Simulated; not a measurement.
TiAl$_{2}$ (space group Cmmm) relaxed with several functionals (plane waves to 420 eV, scalar-relativistic PAW, no spin-orbit coupling, symmetry kept). The database cell has 16.09 Å³/atom; its temperature or method isn't stated, so the comparison with it is no error of the functional. No moments.

```
functional conventional cell V (Å³/atom) against the database cell (%) gap on mesh (eV) largest moment (μB)
       PBE  a = 3.933 Å, b = 12.149 Å, c = 4.008 Å, α = 90.00°, β = 90.00°, γ = 90.00°        15.96                           -0.8              0.00                 0.00
    PBEsol a = 3.901 Å, b = 12.053 Å, c = 3.973 Å, α = 90.00°, β = 90.00°, γ = 90.00°        15.57                           -3.2              0.00                 0.00
PBE+D3(BJ) a = 3.879 Å, b = 11.984 Å, c = 3.951 Å, α = 90.00°, β = 90.00°, γ = 90.00°        15.30                           -4.9              0.00                 0.00
```

Run times: 3 of the runs behind this (inputs of 6 atoms) took 71 s to 4.3 min of wall time each, on one thread of Intel Xeon 6975P-C (Granite Rapids) or Intel Xeon at 2.5 GHz (Skylake/Cascade Lake). The hosts were shared with other jobs. The program was a development build.
